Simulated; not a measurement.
Computed with DFT PBE, scalar-relativistic, plane waves, PAW. Settings: cutoff 420 eV, Γ-centred meshes spaced at most about 0.3 Å⁻¹ (2π included), Gaussian smearing. No spin polarisation in the final relaxations.

All energies are static (0 K, no zero-point motion).

Compare these two cells of LaF₃, each relaxed at this level.

1.

```yaml
crystal:
  lattice:
    - [-1.94361, 1.94361, 3.33795]
    - [1.94361, -1.94361, 3.33795]
    - [1.94361, 1.94361, -3.33795]
  atoms:
    - { symbol: La, position: [0.00000, 0.00000, 0.00000] }
    - { symbol: F, position: [0.25000, 0.75000, 0.50000] }
    - { symbol: F, position: [0.75000, 0.25000, 0.50000] }
    - { symbol: F, position: [0.50000, 0.50000, 0.00000] }
```

2.

```yaml
crystal:
  lattice:
    - [0.00000, 2.93412, 2.93412]
    - [2.93412, 0.00000, 2.93412]
    - [2.93412, 2.93412, 0.00000]
  atoms:
    - { symbol: La, position: [0.00000, 0.00000, 0.00000] }
    - { symbol: F, position: [0.50000, 0.50000, 0.50000] }
    - { symbol: F, position: [0.25000, 0.25000, 0.25000] }
    - { symbol: F, position: [0.75000, 0.75000, 0.75000] }
```

**Question.** Which is lower in energy, and by how much?

**Answer.** Cell 1 is lower, by 9 meV/atom. Cell 1 has space group I4/mmm (No. 139), 12.6 Å³/atom and a gap of 4.86 eV on its mesh; cell 2 has the BiF3 (D0_3) type, space group Fm-3m (No. 225), 12.6 Å³/atom and a gap of 4.91 eV. Counting F atoms around La (those within 1.25 times the shortest such distance or 1.15 times the sum of covalent radii; a plus sign parts nearer from farther groups), cell 1 has La 12 and cell 2 has La 8+6. Origin: cell 1 is a cell from COD that may be a prediction, relaxed; cell 2 is a Materials Project cell, relaxed. A third cell relaxed alike, in P6_3/mmc (a cell as deposited in COD), lies 152 meV/atom below the lower of the two.

Kohn–Sham gaps at this level usually fall short of measured ones.

Run times: 3 of the runs behind this (PBE cell relaxation; inputs of 4 to 8 atoms) took 5.7 to 15 s of wall time each, on one thread of Intel Xeon 6975P-C (Granite Rapids). Launch command: `dft run input.yaml --threads 1 --pin off --max-ram 2560MiB --backend cpu --events-out ev --progress --plain --runs-dir out`. The hosts were shared, and the program was a development build.
